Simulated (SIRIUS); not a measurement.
## CsI under changes of volume

One of the cells (60.742 Å³/atom); the others are scaled copies at fixed shape and fractional positions:

```
Cs I
1.0
     0.00000    3.93094    3.93094
     3.93094    0.00000    3.93094
     3.93094    3.93094    0.00000
Cs I
1 1
Direct
  0.00000 0.00000 0.00000
  0.50000 0.50000 0.50000
```

The cell comes from a database or a generator and needn't be the stable form of this composition.

- Program: SIRIUS 7.10.0
- Functional: PBE
- Potentials or basis: PseudoDojo 0.4.1 PBE standard (scalar relativistic)
- Cutoff: 960 eV
- Density cutoff: 3840 eV
- k mesh: 6 × 6 × 6
- Occupations: fermi-dirac, width 0.05 eV
- Spin: no spin polarisation

```csv
volume (Å³/atom),energy over the lowest point (meV/atom),pressure (GPa),gap on the mesh (eV)
55.978,?,?,?
57.169,5.42,0.5,3.99
58.360,2.16,0.3,3.94
60.742,0.00,0.0,3.86
61.933,0.77,-0.2,3.82
63.124,2.59,-0.3,3.78
```

Task: What does the run at 55.978 Å³/atom give?

Result: Energy over the lowest point 10.38 meV/atom; pressure 0.8 GPa; gap on the mesh 4.03 eV.

Worked out: A Birch-Murnaghan fit of order 3 (a polynomial in V^(-2/3)) to the other rows has its minimum at 60.54 Å³/atom with B0 = V·E''(V) = 8.3 GPa and B' = 5.2. It gives 10.39 meV/atom at 55.978 Å³/atom, against the run's 10.38, and -dE/dV = 0.8 GPa, against 0.8. A straight line through the other rows of the gap, of slope -2.09 eV per unit of ln V, extrapolates to 4.03 eV, against the run's 4.03.

Energies are extrapolated to zero smearing.

Caveats: spin-orbit coupling is left out, which moves the levels of the heavy elements.

A mesh can miss the band edges.

Time and hardware: 6 timed runs behind this (PBE single point; inputs of 2 atoms) needed 52 to 59 s of wall time each (median 54 s), on one thread of Arm Neoverse V2. The hosts were shared, so the times are rough.
